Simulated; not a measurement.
# InP: N interstitial

Theory: DFT PBE, scalar-relativistic, plane waves, PAW. (420 eV cutoff, 4×4×4 k-mesh, Gaussian smearing of 0.01 eV, collinear spin in charge 0, -2 alone)

Host crystal, relaxed:

```
In P
1.0
     4.20628    0.00000    0.00000
    -2.10314    3.64274    0.00000
     0.00000    0.00000    6.90505
In P
2 2
Direct
  0.66667 0.33333 0.50017
  0.33333 0.66667 0.00017
  0.66667 0.33333 0.87483
  0.33333 0.66667 0.37483
```

Supercell of 16 atoms, rows in host cell vectors: 0 0 -1; 0 2 0; 2 0 0. Atoms relax at the host's cell, keeping the symmetry that the supercell leaves at the site. The cell is small, so energies carry finite-size errors of tenths of an eV. The host's Kohn–Sham gap is 0.50 eV. Atoms are taken from and returned to the elements' standard states. Charged cells are corrected for image charges with the computed static dielectric tensor (mean 14.2) and aligned with the host's potential at far atoms (alignment terms reach 0.40 eV; the program doubts the alignment in some charges, where it is up to 0.40 eV). No band-filling term is added, and the Fermi level counts from the host's valence band top.

Defect: N interstitial at (0.000, 0.000, 0.179) of the host cell.

Task: What is the formation energy of the neutral defect?

Result: 4.99 eV.

Task: Does the neutral defect carry a moment, and how do its surroundings relax?

Result: It changes the cell's moment by 3.00 μB. The nearest neighbours before are 3 In at 2.72 Å, 3 P at 2.78 Å, 3 P at 3.21 Å; after relaxation the atoms near the site are 3 In at 2.52 Å, 3 P at 3.01 Å, 3 P at 3.04 Å; the largest move is 0.36 Å.

Task: Charges 0, -1, -2 were computed. Which is stable where in the gap?

Result: Among the charges computed the stable one is 0 at the valence band top and stays so across the gap. In charge -1, -2 the cell has partly filled bands: a level of the defect may be part filled, the carrier may sit in the host's bands, or levels may cross between the k points, so transitions that involve it are doubtful. Other sites of the defect weren't tried. Levels between neighbouring charges: (0/-1) 0.73 eV, (-1/-2) 0.66 eV.

Timing: 7 of the runs behind this needed 4 s to 2.6 min of wall time each (median 31 s), on 1 to 4 threads of Arm Neoverse V1 or virtual AMD Turin (Zen 5), where recorded. Among them: PBE single point (16 atoms), 17 s on 4 threads; PBE relaxation (3 runs, 17 atoms), 83 s to 2.6 min each on 4 threads. Launch command of the longest: `dft run input.yaml --threads 4 --pin off --max-ram 10240MiB --backend cpu --events-out ev --progress --plain --runs-dir out`. This isn't a like-for-like benchmark. Some machines were shared, so the times are rough. The program was a development build.
